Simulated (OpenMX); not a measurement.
## Cu3N under changes of volume

One of the cells (13.794 Å³/atom); the others are scaled copies at fixed shape and fractional positions:

```
Cu N
1.0
     3.80700    0.00000    0.00000
     0.00000    3.80700    0.00000
     0.00000    0.00000    3.80700
Cu N
3 1
Direct
  0.00000 0.00000 0.50000
  0.00000 0.50000 0.00000
  0.50000 0.00000 0.00000
  0.00000 0.00000 0.00000
```

```yaml
Program: OpenMX 3.8.5
Functional: PBE
Potentials_or_basis: OpenMX 2013 PBE set, Cu6.0H-s2p2d1, N6.0-s2p2, fixed grid of 50 × 50 × 50 points
k_mesh: 7 × 7 × 7
Occupations: fermi-dirac, width 0.05 eV
Spin: no spin polarisation
```

```csv
volume (Å³/atom),energy over the lowest point (meV/atom),gap on the mesh (eV)
12.966,81.08,1.22
13.242,54.22,1.27
13.518,33.94,1.32
13.794,?,?
14.070,8.03,1.42
14.346,2.23,1.47
14.622,0.00,1.52
```

**Question.** What does the run at 13.794 Å³/atom give?

**Answer.** Energy over the lowest point 18.65 meV/atom; gap on the mesh 1.37 eV.

Worked out: A Birch-Murnaghan fit of order 3 (a polynomial in V^(-2/3)) to the other rows has its minimum at 14.65 Å³/atom, just outside them, with B0 = V·E''(V) = 107 GPa and B' = 4.7. It gives 18.54 meV/atom at 13.794 Å³/atom, against the run's 18.65. A straight line through the other rows of the gap, of slope 2.5 eV per unit of ln V, gives 1.37 eV, against the run's 1.37.

Energies are extrapolated to zero smearing.

Caveats: the transition metal has a single d function, too few for pressures, volumes and moments; an odd mesh through Γ misses points on the zone boundary, where band edges often lie; the basis of atomic orbitals isn't converged, which shifts pressures, moduli and gaps.

Timing: 7 timed runs behind this (PBE single point; inputs of 4 atoms) took 53 to 59 s of wall time each (median 56 s), on one thread of Arm Neoverse V2. Launch command: `openmx Cu3N.dat -nt 1 > Cu3N.std`. The hosts were shared, so the times are rough.
